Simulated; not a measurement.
# How much do the gradients of Al₂O₃ depend on the method?

Cell: a Materials Project structure (computed, not necessarily an observed phase).

Space group P2_1/m (No. 11); a = 7.1144, b = 2.9137, c = 13.8423 Å, β = 102.88°.

```csv
site,Wyckoff,site symmetry,x,y,z
Al1,2e,m,0.1739,0.7500,0.0278
Al2,2e,m,0.5617,0.7500,0.1127
Al3,2e,m,0.1976,0.2500,0.2127
Al4,2e,m,0.8132,0.2500,0.2976
Al5,2e,m,0.5333,0.7500,0.4123
Al6,2e,m,0.1513,0.7500,0.3976
O13,2e,m,0.3421,0.2500,0.0021
O14,2e,m,0.6853,0.2500,0.1678
O15,2e,m,0.0410,0.2500,0.0777
O16,2e,m,0.3330,0.7500,0.1603
O17,2e,m,0.6949,0.7500,0.3298
O18,2e,m,0.0546,0.7500,0.2568
O19,2e,m,0.3578,0.2500,0.3450
O20,2e,m,0.0133,0.2500,0.4068
O21,2e,m,0.6461,0.2500,0.4956
```

One atom of each set is listed.

First run. The numbers come from a DFT calculation (PBE, plane waves and PAW, scalar-relativistic, 420 eV cutoff, Γ-centred 4×8×2 k-points, Fermi–Dirac smearing 0.02 eV).

```json
{"site": "Al1", "V_zz (10²¹ V/m²)": "1.28", "η": "0.96"}
{"site": "Al2", "V_zz (10²¹ V/m²)": "2.53", "η": "0.01"}
{"site": "Al3", "V_zz (10²¹ V/m²)": "0.68", "η": "0.55"}
{"site": "Al4", "V_zz (10²¹ V/m²)": "3.37", "η": "0.72"}
{"site": "Al5", "V_zz (10²¹ V/m²)": "-1.76", "η": "0.35"}
{"site": "Al6", "V_zz (10²¹ V/m²)": "3.06", "η": "0.17"}
{"site": "O13", "V_zz (10²¹ V/m²)": "-2.22", "η": "0.62"}
{"site": "O14", "V_zz (10²¹ V/m²)": "-6.23", "η": "0.40"}
{"site": "O15", "V_zz (10²¹ V/m²)": "2.75", "η": "0.52"}
{"site": "O17", "V_zz (10²¹ V/m²)": "-6.68", "η": "0.44"}
{"site": "O18", "V_zz (10²¹ V/m²)": "-3.05", "η": "0.03"}
{"site": "O19", "V_zz (10²¹ V/m²)": "-3.50", "η": "0.36"}
{"site": "O20", "V_zz (10²¹ V/m²)": "-4.22", "η": "0.18"}
{"site": "O21", "V_zz (10²¹ V/m²)": "2.92", "η": "0.69"}
```

Second run. The same atoms and settings, except that the functional is r2SCAN and the cutoff is 500 eV.

(1) Given the first result, estimate the second.

## Answers

(1) 

| site | V_zz | η | change of V_zz |
| --- | --- | --- | --- |
| Al1 | 1.25 | 0.97 | -0.03 |
| Al2 | 2.52 | 0.03 | -0.01 |
| Al3 | 0.65 | 0.58 | -0.03 |
| Al4 | 3.32 | 0.72 | -0.05 |
| Al5 | -1.73 | 0.36 | +0.03 |
| Al6 | 3.03 | 0.15 | -0.03 |
| O13 | -2.22 | 0.68 | 0.00 |
| O14 | -6.17 | 0.41 | +0.06 |
| O15 | 2.70 | 0.53 | -0.05 |
| O17 | -6.64 | 0.44 | +0.04 |
| O18 | -3.05 | 0.01 | 0.00 |
| O19 | -3.48 | 0.41 | +0.02 |
| O20 | -4.22 | 0.19 | 0.00 |
| O21 | 2.88 | 0.70 | -0.04 |

The largest change of V_zz is on O14, from -6.23 to -6.17. In per cent, |V_zz| changes by -4 to -1 on Al, -2 to 0 on O (all sites that start above 0.5). The table leaves out 1 of the 15 sites, with |V_zz| up to 3.58; their tensors move by 0.03 at most along any direction. The statements above cover all sites.

For the second run: At this cell the r2SCAN pressure is -7 GPa, so with r2SCAN the cell would shrink if it were relaxed. The entry's cell may itself be off. The largest force is 0.3 eV/Å, so the atoms aren't at the calculated equilibrium and relaxing them would move these values. With these PAW files V_zz is typically within 2 to 3 % of all-electron values, but misses above 10 % occur on Al.

Cost: of two timed runs behind this (inputs of 30 atoms), the shorter took 38 s of wall time and the longer 74 s, on one thread of AMD EPYC 9R45 (Zen 5). Launch command: `dft run input.yaml --threads 1 --pin off --max-ram 2560MiB --backend cpu --events-out ev --progress --plain --runs-dir out`. The hosts were shared, and the program was a development build.
